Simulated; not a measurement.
## Density of states of CaSi

```cif
data_structure
_symmetry_space_group_name_H-M 'P 1'
_symmetry_Int_Tables_number 1
_cell_length_a 5.8106
_cell_length_b 5.8106
_cell_length_c 3.9054
_cell_angle_alpha 90.000
_cell_angle_beta 90.000
_cell_angle_gamma 133.848
_cell_volume 95.09
loop_
_atom_site_label
_atom_site_type_symbol
_atom_site_fract_x
_atom_site_fract_y
_atom_site_fract_z
_atom_site_occupancy
Ca1 Ca 0.13851 0.86149 0.75000 1
Ca2 Ca 0.86149 0.13851 0.25000 1
Si1 Si 0.43155 0.56845 0.75000 1
Si2 Si 0.56845 0.43155 0.25000 1
```

The runs use the primitive cell with vectors (2.277, -5.346, 0.000), (2.277, 5.346, 0.000), (0.000, 0.000, 3.905) Å, to which the k mesh refers.

The cell is the one relaxed in the Materials Project (mp-1563), not relaxed further here; entries there can be hypothetical.

Computed with an electronic-structure code, DFT, PBEsol, all-electron LAPW, scalar-relativistic.

Settings: a Γ-centred 9×9×9 k mesh, Fermi–Dirac smearing of 0.05 eV, basis error target 1 meV/atom, no spin polarisation.

States per eV and cell, averaged over 0.4 eV, from -10.2 to 2.0 eV, with energies (bin centres) from the Fermi level; empty bins are left out. 

| E (eV) | total |
| --- | --- |
| -10.1 | 0.39 |
| -9.7 | 1.59 |
| -9.3 | 0.95 |
| -8.9 | 0.72 |
| -8.5 | 0.67 |
| -8.1 | 0.67 |
| -7.3 | 0.78 |
| -6.9 | 0.46 |
| -6.5 | 0.46 |
| -6.1 | 0.71 |
| -5.7 | 1.18 |
| -5.3 | 1.23 |
| -4.9 | 0.17 |
| -4.1 | 0.66 |
| -3.7 | 1.91 |
| -3.3 | 1.72 |
| -2.9 | 2.30 |
| -2.5 | 2.11 |
| -2.1 | 2.31 |
| -1.7 | 3.42 |
| -1.3 | 1.87 |
| -0.9 | 1.71 |
| -0.5 | 0.94 |
| -0.1 | 1.50 |
| 0.3 | 2.22 |
| 0.7 | 2.41 |
| 1.1 | 2.43 |
| 1.5 | 2.25 |
| 1.9 | 1.98 |

Cost: the run behind this (4 atoms in its input) took 63 s on one thread (processor not recorded). The program was a development build.
